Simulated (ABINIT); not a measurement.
# PrIn (Pm-3m) in ABINIT: reference runs

Reference runs on PrIn: the cell as given.

Everything below comes from runs of ABINIT 10.8.3 (patched build). Logs are shortened: lines on timing, memory, paths and dates and some standing lists are left out, and cuts for length are marked. The log counts tension as positive stress, the text compression.

**1. The structure**

It takes space group Pm-3m (No. 221, cubic). The conventional cell has a = 3.899 Å, b = 3.899 Å, c = 3.899 Å, α = 90.00°, β = 90.00°, γ = 90.00°. Pr (site symmetry m-3m) has 8 In at 3.38 Å as nearest neighbours. Around In (site symmetry m-3m) lie 8 Pr at 3.38 Å.

The cell comes from a database or a generator and needn't be the stable form of this composition.

**2. Single point, PBE, collinear spin, ferromagnetic start**

The input, run.abi:

```
# Pseudopotentials
pp_dirpath "./"
pseudos "Pr.GGA_PBE-JTH.xml, In.GGA_PBE-JTH.xml"

# Structure
structure "poscar:POSCAR"
natom 2

# Plane-wave basis
ecut 22.0
pawecutdg 44.0

# k points
kptopt 1
ngkpt 7 7 7
nshiftk 1
shiftk 0.0 0.0 0.0

# Exchange and correlation
ixc 11

# Bands and occupations
nband 21
occopt 3
tsmear 0.00183747

# Spin
nsppol 2
spinat
     0.0000000000     0.0000000000     2.0000000000
     0.0000000000     0.0000000000     0.0000000000

# SCF cycle
nstep 100
tolvrs 1.0e-9

# Output
iomode 3
prtwf 0
prtden 0
prteig 0
prtebands 0
```

The input, POSCAR:

```
PrIn
1.0
    3.8987302700      0.0000000000      0.0000000000
    0.0000000000      3.8987302700      0.0000000000
    0.0000000000      0.0000000000      3.8987302700
Pr In
1 1
Direct
    0.5000000000      0.5000000000      0.5000000000  Pr
    0.0000000000      0.0000000000      0.0000000000  In
```

Potentials or basis: JTH PAW PBE v2.0.

Command:

```console
abinit run.abi > log 2>&1
```

run.abo:

```text
.Version 10.8.3 of ABINIT
 Symmetries : space group Pm -3 m (#221); Bravais cP (primitive cubic)
================================================================================
 Values of the parameters that define the memory need of the present run
     intxc =       0    ionmov =       0      iscf =      17    lmnmax =      32
     lnmax =       8     mgfft =      32  mpssoang =       4    mqgrid =    3001
     natom =       2  nloc_mem =       2    nspden =       2   nspinor =       1
    nsppol =       2      nsym =      48    n1xccc =       1    ntypat =       2
    occopt =       3   xclevel =       2
       mpw =        1987          nfft =       32768          nkpt =          20
 PAW method is used; the additional fine FFT grid is defined by:
   mgfftf=        45    nfftf =     91125
================================================================================
================================================================================

--------------------------------------------------------------------------------
------------- Echo of variables that govern the present computation ------------
--------------------------------------------------------------------------------
 -outvars: echo values of preprocessed input variables --------
            acell      1.0000000000E+00  1.0000000000E+00  1.0000000000E+00 Bohr
              amu      1.40907650E+02  1.14820000E+02
             ecut      2.20000000E+01 Hartree
              ixc          11
         kptrlatt        7    0    0      0    7    0      0    0    7
          kptrlen      5.15727271E+01
            natom           2
            nband          21
            ngfft          32      32      32
          ngfftdg          45      45      45
             nkpt          20
           nspden           2
           nsppol           2
            nstep         100
             nsym          48
           ntypat           2
           occopt           3
        pawecutdg      4.40000000E+01 Hartree
         pawxcdev           0
           prtden           0
        prtebands           0
           prteig           0
            prtwf           0
            rprim      7.3675324491E+00  0.0000000000E+00  0.0000000000E+00
                       0.0000000000E+00  7.3675324491E+00  0.0000000000E+00
                       0.0000000000E+00  0.0000000000E+00  7.3675324491E+00
          spgroup         221
           spinat      0.0000000000E+00  0.0000000000E+00  2.0000000000E+00
                       0.0000000000E+00  0.0000000000E+00  0.0000000000E+00
           tolvrs      1.00000000E-09
           tsmear      1.83747000E-03 Hartree
            typat      1  2
           useylm           1
           xangst      1.9493651350E+00  1.9493651350E+00  1.9493651350E+00
                       0.0000000000E+00  0.0000000000E+00  0.0000000000E+00
            xcart      3.6837662245E+00  3.6837662245E+00  3.6837662245E+00
                       0.0000000000E+00  0.0000000000E+00  0.0000000000E+00
             xred      5.0000000000E-01  5.0000000000E-01  5.0000000000E-01
                       0.0000000000E+00  0.0000000000E+00  0.0000000000E+00
            znucl       59.00000   49.00000

================================================================================

 chkinp: Checking input parameters for consistency.

================================================================================
== DATASET  1 ==================================================================

--- !DatasetInfo
iteration_state: {dtset: 1, }
dimensions: {natom: 2, nkpt: 20, mband: 21, nsppol: 2, nspinor: 1, nspden: 2, mpw: 1987, }
cutoff_energies: {ecut:  22.0, pawecutdg:  44.0, }
electrons: {nelect:   2.60000000E+01, charge:   0.00000000E+00, occopt:   3.00000000E+00, tsmear:   1.83747000E-03, }
meta: {optdriver: 0, ionmov: 0, optcell: 0, iscf: 17, paral_kgb: 0, }
...

 Exchange-correlation functional for the present dataset will be:
  GGA: Perdew-Burke-Ernzerhof functional - ixc=11
  J.P.Perdew, K.Burke, M.Ernzerhof, PRL 77, 3865 (1996)

 Real(R)+Recip(G) space primitive vectors, cartesian coordinates (Bohr,Bohr^-1):
 R(1)=  7.3675324  0.0000000  0.0000000  G(1)=  0.1357307  0.0000000  0.0000000
 R(2)=  0.0000000  7.3675324  0.0000000  G(2)=  0.0000000  0.1357307  0.0000000
 R(3)=  0.0000000  0.0000000  7.3675324  G(3)=  0.0000000  0.0000000  0.1357307
 Unit cell volume ucvol=  3.9991360E+02 bohr^3
 Angles (23,13,12)=  9.00000000E+01  9.00000000E+01  9.00000000E+01 degrees

 Coarse grid specifications (used for wave-functions):

[... 99 lines left out ...]
cartesian_forces: # hartree/bohr
- [ -0.00000000E+00,  -0.00000000E+00,  -0.00000000E+00, ]
- [ -0.00000000E+00,  -0.00000000E+00,  -0.00000000E+00, ]
force_length_stats: {min:   0.00000000E+00, max:   0.00000000E+00, mean:   0.00000000E+00, }
...

 Integrated electronic and magnetization densities in atomic spheres:
 ------------------------------------------------------------------------------------------------------------
 Radius=ratsph(iatom), smearing ratsm=  0.0000. Diff(up-dn)=approximate z local magnetic moment.
    Atom    Radius    up_density   dn_density  Total(up+dn)  Diff(up-dn)
    1 Pr   2.51742     6.206755     3.940988     10.147743     2.265767
    2 In   2.50645     5.620055     5.597567     11.217622     0.022488
 ------------------------------------------------------------------------------------------------------------
  Sum:                11.826810     9.538555     21.365365     2.288255
 Total magnetization (from the atomic spheres):                2.288255
 Total magnetization (exact up - dn):                          2.685092

================================================================================

 ----iterations are completed or convergence reached----

 Mean square residual over all n,k,spin=   26.445E-09; max=  11.427E-06
 reduced coordinates (array xred) for    2 atoms
       0.500000000000      0.500000000000      0.500000000000
       0.000000000000      0.000000000000      0.000000000000
 rms dE/dt=  0.0000E+00; max dE/dt=  0.0000E+00; dE/dt below (all hartree)
    1       0.000000000000      0.000000000000      0.000000000000
    2       0.000000000000      0.000000000000      0.000000000000

 cartesian coordinates (angstrom) at end:
    1      1.94936513500000     1.94936513500000     1.94936513500000
    2      0.00000000000000     0.00000000000000     0.00000000000000

 cartesian forces (hartree/bohr) at end:
    1     -0.00000000000000    -0.00000000000000    -0.00000000000000
    2     -0.00000000000000    -0.00000000000000    -0.00000000000000
 frms,max,avg= 0.0000000E+00 0.0000000E+00   0.000E+00  0.000E+00  0.000E+00 h/b

 cartesian forces (eV/Angstrom) at end:
    1     -0.00000000000000    -0.00000000000000    -0.00000000000000
    2     -0.00000000000000    -0.00000000000000    -0.00000000000000
 frms,max,avg= 0.0000000E+00 0.0000000E+00   0.000E+00  0.000E+00  0.000E+00 e/A
 length scales=  1.000000000000  1.000000000000  1.000000000000 bohr
              =  0.529177210544  0.529177210544  0.529177210544 angstroms
 Fermi (or HOMO) energy (hartree) =   0.19050   Average Vxc (hartree)=  -0.37274
 Magnetization (Bohr magneton)=  2.68509888E+00
 Total spin up =  1.43425494E+01   Total spin down =  1.16574506E+01
 Eigenvalues (hartree) for nkpt=  20  k points, SPIN UP:
 kpt#   1, nband= 21, wtk=  0.00292, kpt=  0.0000  0.0000  0.0000 (reduced coord)
  -1.13859   -0.47207   -0.47207   -0.47207   -0.33111   -0.33111   -0.32911   -0.32911
  -0.32911   -0.07494    0.17147    0.17147    0.18589    0.18921    0.18921    0.18921
   0.21118    0.21118    0.21118    0.32164    0.32166
      occupation numbers for kpt#   1
   1.00000    1.00000    1.00000    1.00000    1.00000    1.00000    1.00000    1.00000
   1.00000    1.00000    0.99997    0.99997    0.92462    0.66847    0.66847    0.66847
   0.00001    0.00001    0.00001    0.00000    0.00000
 prteigrs : prtvol=0 or 1, do not print more k-points.

 Eigenvalues (hartree) for nkpt=  20  k points, SPIN DOWN:
 kpt#   1, nband= 21, wtk=  0.00292, kpt=  0.0000  0.0000  0.0000 (reduced coord)
  -1.09861   -0.43945   -0.43945   -0.43945   -0.33086   -0.33086   -0.32887   -0.32887
  -0.32887   -0.06764    0.19515    0.19515    0.24315    0.24315    0.24315    0.24445
   0.24445    0.24445    0.27188    0.33759    0.33759
      occupation numbers for kpt#   1
   1.00000    1.00000    1.00000    1.00000    1.00000    1.00000    1.00000    1.00000
   1.00000    1.00000    0.07342    0.07342    0.00000    0.00000    0.00000    0.00000
   0.00000    0.00000    0.00000    0.00000    0.00000
 prteigrs : prtvol=0 or 1, do not print more k-points.

--- !EnergyTerms
iteration_state     : {dtset: 1, }
comment             : Components of total free energy in Hartree
kinetic             :  2.48366983803025E+01
hartree             :  2.75690208664436E+01
xc                  : -1.41190178168170E+01
Ewald energy        : -8.34784858047316E+01
psp_core            :  5.71993833429139E+00
local_psp           : -7.65400208959653E+01
PAW spherical_terms :  1.01184854688147E+01
internal            : -1.05893381467662E+02
'-kT*entropy'       : -3.87657329259126E-03
total_energy        : -1.05897258040954E+02
total_energy_eV     : -2.88161119094273E+03
...

--- !EnergyTermsDC
iteration_state     : {dtset: 1, }
comment             : '"Double-counting" decomposition of free energy'
band_energy         : -7.33222876448014E+00
Ewald energy        : -8.34784858047316E+01
psp_core            :  5.71993833429139E+00
xc_dc               : -2.89951460192207E+01
PAW spherical_terms :  8.19253985233576E+00
internal            : -1.05893382401805E+02
'-kT*entropy'       : -3.87657329259126E-03
total_energy_dc     : -1.05897258975098E+02
total_energy_dc_eV  : -2.88161121636207E+03
...

--- !EnergyTermsWithPAWCore
iteration_state     : {dtset: 1, }
comment             : 'Components of total free energy, including PAW core contributions'
Total energy        : -1.51192855713217E+04
Total energy DC     : -1.51192855722559E+04
Total energy (eV)   : -4.11416719444523E+05
Total energy DC (eV): -4.11416719469942E+05
...

 Cartesian components of stress tensor (hartree/bohr^3)
  sigma(1 1)=  5.40918496E-06  sigma(3 2)=  0.00000000E+00
  sigma(2 2)=  5.40918496E-06  sigma(3 1)=  0.00000000E+00
  sigma(3 3)=  5.40918496E-06  sigma(2 1)=  0.00000000E+00

-Cartesian components of stress tensor (GPa)         [Pressure= -1.5914E-01 GPa]
- sigma(1 1)=  1.59143716E-01  sigma(3 2)=  0.00000000E+00
- sigma(2 2)=  1.59143716E-01  sigma(3 1)=  0.00000000E+00
- sigma(3 3)=  1.59143716E-01  sigma(2 1)=  0.00000000E+00

== END DATASET(S) ==============================================================
================================================================================

 -outvars: echo values of variables after computation  --------
            acell      1.0000000000E+00  1.0000000000E+00  1.0000000000E+00 Bohr
           etotal     -1.0589725898E+02
            fcart     -0.0000000000E+00 -0.0000000000E+00 -0.0000000000E+00
                      -0.0000000000E+00 -0.0000000000E+00 -0.0000000000E+00
            rprim      7.3675324491E+00  0.0000000000E+00  0.0000000000E+00
                       0.0000000000E+00  7.3675324491E+00  0.0000000000E+00
                       0.0000000000E+00  0.0000000000E+00  7.3675324491E+00
           strten      5.4091849610E-06  5.4091849610E-06  5.4091849610E-06
                       0.0000000000E+00  0.0000000000E+00  0.0000000000E+00
           xangst      1.9493651350E+00  1.9493651350E+00  1.9493651350E+00
                       0.0000000000E+00  0.0000000000E+00  0.0000000000E+00
             xred      5.0000000000E-01  5.0000000000E-01  5.0000000000E-01
                       0.0000000000E+00  0.0000000000E+00  0.0000000000E+00
 Calculation completed.
```

Run time: 88 s. Hardware: 1 thread of Intel Xeon 6975P-C (Granite Rapids), shared host; peak memory 0.19 GiB.

What came out:

- Free energy: -2881.6112 eV
- Pressure: -0.2 GPa
- Band gap on the k mesh: none (metal or under the smearing width)
- Net moment: 2.69 μB per cell
- Site moments: Pr +2.27; In +0.02 μB
- Valence electrons inside the program's atomic spheres: Pr 10.15; In 11.22

Caveat: the magnetic or orbital state may not be the lowest; spin-orbit coupling is left out, which moves the levels of the heavy elements; without U or exact exchange the f levels are misplaced, which can close gaps and shift moments and volumes.

[end of part 1 of 2]
